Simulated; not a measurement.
**Al2O3: relaxation of cell and atoms with r2SCAN+rVV10**

Al2O3:

```
CELL_PARAMETERS angstrom
4.43348 -2.86990 0.00000
4.43348 2.86990 0.00000
-2.18855 0.00000 4.65786
ATOMIC_POSITIONS crystal
Al 0.74202 0.92725 0.41896
Al 0.25798 0.07275 0.58104
Al 0.92725 0.74202 0.91896
Al 0.07275 0.25798 0.08104
O 0.39269 0.18062 0.35495
O 0.95736 0.04264 0.25000
O 0.81938 0.60731 0.14505
O 0.60731 0.81938 0.64505
O 0.04264 0.95736 0.75000
O 0.18062 0.39269 0.85495
```

The cell comes from a database or a generator and needn't be the stable form of this composition.

| Item | Value |
| --- | --- |
| Program | unnamed code |
| Task | relaxation of cell and atoms |
| Functional | r2SCAN |
| Dispersion | rVV10 |
| Potentials or basis | built-in PAW |
| Cutoff | 500 eV (not typed: the program's choice for these potentials) |
| k mesh | 6 × 6 × 6 |
| Occupations | fermi-dirac, width 0.05 eV |
| Spin | no spin polarisation |

```json
{
  "Relaxed volume": "11.45 Å³/atom",
  "Relaxed cell": "a = 5.200 Å, b = 5.200 Å, c = 5.084 Å, α = 110.49°, β = 110.49°, γ = 66.48°",
  "Space group after relaxing (to 0.05 Å)": "C2/c (No. 15)",
  "Energy gained by relaxing": "6.8 meV/atom",
  "Ionic steps": "6",
  "Pressure after relaxing": "0.0 GPa",
  "Largest force after relaxing": "0.007 eV/Å",
  "Band gap on the k mesh": "5.38 eV, direct"
}
```

Forces in eV/Å, atoms in the order of the input:
```
Al   0.000  0.002  0.001
Al   0.000 -0.002 -0.001
Al   0.000 -0.002  0.001
Al   0.000  0.002 -0.001
O    0.006  0.001  0.004
O    0.000 -0.003  0.000
O   -0.006  0.001 -0.004
O   -0.006 -0.001 -0.004
O    0.000  0.003  0.000
O    0.006 -0.001  0.004
```

Step by step:
| step | energy change (eV) | largest force (eV/Å) | volume (Å³) |
| --- | --- | --- | --- |
| 1 | 0.0000 | 0.2034 | 118.53 |
| 2 | -0.0466 | 0.1329 | 116.62 |
| 3 | -0.0697 | 0.0236 | 114.22 |
| 4 | -0.0699 | 0.0162 | 114.34 |
| 5 | -0.0701 | 0.0067 | 114.48 |
| 6 | -0.0683 | 0.0070 | 114.48 |

Final structure:
```yaml
crystal:
  lattice:
    - [4.34927, -2.85039, 0.00926]
    - [4.34927, 2.85039, 0.00926]
    - [-2.13725, 0.00000, 4.61248]
  atoms:
    - { symbol: Al, position: [0.74315, 0.92542, 0.41901] }
    - { symbol: Al, position: [0.25685, 0.07458, 0.58099] }
    - { symbol: Al, position: [0.92542, 0.74315, 0.91901] }
    - { symbol: Al, position: [0.07458, 0.25685, 0.08099] }
    - { symbol: O, position: [0.39608, 0.17992, 0.35265] }
    - { symbol: O, position: [0.95752, 0.04248, 0.25000] }
    - { symbol: O, position: [0.82008, 0.60392, 0.14735] }
    - { symbol: O, position: [0.60392, 0.82008, 0.64735] }
    - { symbol: O, position: [0.04248, 0.95752, 0.75000] }
    - { symbol: O, position: [0.17992, 0.39608, 0.85265] }
```

Levels at points of the mesh, in eV from the valence-band top:
```
              k point  band 21  band 22  band 23  band 24  band 25  band 26  band 27  band 28
   (0.00, 0.00, 0.00)    -0.67    -0.66    -0.08     0.00     5.38     9.26    10.16    10.52
  (0.00, 0.00, -0.50)    -0.53    -0.53    -0.38    -0.38     7.88     7.88     9.22     9.22
  (0.00, -0.50, 0.00)    -1.02    -0.75    -0.61    -0.33     7.52     8.37     9.65     9.66
 (0.00, -0.50, -0.50)    -1.03    -0.56    -0.31    -0.27     8.22     8.85     9.18    10.17
 (-0.50, -0.50, 0.00)    -1.04    -0.50    -0.35    -0.30     8.30     8.33     9.39    10.74
(-0.50, -0.50, -0.50)    -0.82    -0.82    -0.65    -0.65     8.54     8.54     9.82     9.82
```

Wall time 61 s on 4 threads of Arm Neoverse V2, with other jobs on the host, peak memory 1 GiB.

Caveat: the plane-wave basis is chosen anew once the cell has moved, so the energies of steps on either side of that aren't comparable; the PAW data sets come from PBE, with cores solved anew for the run's functional, which leaves a small shift of forces and pressure. r2SCAN opens gaps a little over a GGA but as a rule still falls short of measured ones.
